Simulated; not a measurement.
CaC₂ (Immm) from a database structure, relaxed with r2SCAN, was run in a plane-wave code under altered settings. All numbers are computed, without spin polarisation but where a row says otherwise.

```
Ca C
1.0
    -1.88934    2.43537    2.66495
     1.88934   -2.43537    2.66495
     1.88934    2.43537   -2.66495
Ca C
1 2
Direct
  0.00000 0.00000 0.00000
  0.37182 0.50000 0.87182
  0.62818 0.50000 0.12818
```

The base run's other keys:
```yaml
kpoints:
  mp_grid: { grid: [4, 4, 4] }
hamiltonian:
  xc: hse06
scf:
  occupations: { method: fixed }
  n_extra_bands: 4
```

It takes 13 iterations with 951 plane waves at 420 eV and 18 k points, and leaves a mean stress of -0.15 GPa. The gap over this mesh is 3.783 eV. It ran on 4 threads of Arm Neoverse N1 (shared host).

Outcomes, with energy and stress as changes against the base:

| setting | outcome | ΔF (meV/atom) | Δ mean stress (GPa) | gap on the mesh (eV) | iterations | wall time |
| --- | --- | --- | --- | --- | --- | --- |
| hamiltonian.xc: hf | converged | – | +2.9 | 10.250 | 23 | 13 s |
| PBE hybrid, exx coeff 0.15, omega 0.5 1/Å | converged | – | +0.8 | 2.854 | 12 | 9.4 s |
| PBE hybrid, exx coeff 0.35, unscreened | converged | – | -0.7 | 5.272 | 17 | 11 s |
| scf.occupations: cold 0.001 | converged | 0.0 | 0.0 | 3.783 | 11 | 9.7 s |

A dash marks a value that wasn't obtained or can't be compared. Stress is positive in compression. The base took 9.7 s.

- hamiltonian.xc: hf. The mean stress moves by +2.9 GPa (single components by up to 6.3) and the gap on the mesh by +6.467 eV (to 10.250). It's another functional on the same cell, so totals aren't comparable.
- PBE hybrid, exx coeff 0.15, omega 0.5 1/Å. That is 15 % exact exchange, screened with ω = 0.5 1/Å, against HSE06's 25 % screened at 0.208 1/Å. The mean stress moves by +0.8 GPa (single components by up to 2.2) and the gap on the mesh by -0.929 eV (to 2.854). Totals of different functionals aren't comparable.
- PBE hybrid, exx coeff 0.35, unscreened. That is 35 % exact exchange, at all ranges, against HSE06's 25 % screened at 0.208 1/Å. The mean stress moves by -0.7 GPa (single components by up to 1.8) and the gap on the mesh by +1.488 eV (to 5.272). Totals of different functionals aren't comparable.

Within 1 meV an atom, 0.1 GPa and 0.005 eV of the base stay: scf.occupations: cold 0.001.

The stress of a hybrid is loosely converged in these runs.

The meshes of the hybrids are coarse, so their gaps aren't converged to the digits shown.
